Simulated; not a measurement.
**Does relaxation matter for the field gradients of HgI2?**

Start: a structure deposited in the COD, taken as it stands.

```cif
data_HgI2
_symmetry_space_group_name_H-M 'Cmc2_1'
_symmetry_Int_Tables_number 36
_cell_length_a 4.7336
_cell_length_b 7.4083
_cell_length_c 13.9430
_cell_angle_alpha 90.000
_cell_angle_beta 90.000
_cell_angle_gamma 90.000
loop_
_atom_site_label
_atom_site_type_symbol
_atom_site_symmetry_multiplicity
_atom_site_Wyckoff_symbol
_atom_site_fract_x
_atom_site_fract_y
_atom_site_fract_z
Hg Hg 4 a 0.5000 0.8414 0.0039
I3 I 4 a 0.5000 0.5894 0.1368
I5 I 4 a 0.5000 0.0931 0.8711
```

One atom of each set is listed; the run and its k-mesh use a cell of 6 atoms with edges of 4.40, 4.40, 13.94 Å.

The numbers come from a DFT calculation (r2SCAN, plane waves and PAW, scalar-relativistic, 500 eV cutoff, Γ-centred 8×8×3 k-points, Fermi–Dirac smearing 0.01 eV).

The largest force at the start is 0.16 eV/Å. Relaxing the ions at fixed cell moves them by 0.079 Å at most (atom 6, I) and 0.052 Å rms.

```
site  moved (Å)         first shell before          first shell after  V_zz before (10²¹ V/m²)  η before
  Hg      0.041  2 I at 2.63 Å, angle 180°  2 I at 2.65 Å, angle 180°                    -52.5      0.04
  I3      0.013             1 Hg at 2.63 Å             1 Hg at 2.65 Å                     68.6      0.08
  I5      0.079             1 Hg at 2.63 Å             1 Hg at 2.65 Å                     70.1      0.03
```

(1) What are V_zz and η after the relaxation?

Answers

(1) 

```
site  V_zz after  η after  change of V_zz
  Hg       -49.5     0.04           +2.98
  I3        67.4     0.08           -1.22
  I5        69.6     0.03           -0.53
```

The largest change of V_zz is on Hg, from -52.5 to -49.5. In per cent, |V_zz| changes by -6 on Hg, -2 to -1 on I (all sites that start above 0.5).

Spin–orbit coupling is left out, which by the program's warning shifts gradients at and beside heavy atoms such as Hg by some per cent, and by up to a factor of two. With these PAW files V_zz is typically within 2 to 3 % of all-electron values, but misses above 10 % occur on I.

Cost: of two timed runs behind this (inputs of 6 atoms), the shorter needed 2.7 min of wall time and the longer 8.2 min, on one thread of Arm Neoverse V2. Launch command: `dft run input.yaml --threads 1 --pin off --max-ram 3072MiB --backend cpu --events-out ev --progress --plain --runs-dir out`. The hosts were shared, and the program was a development build.
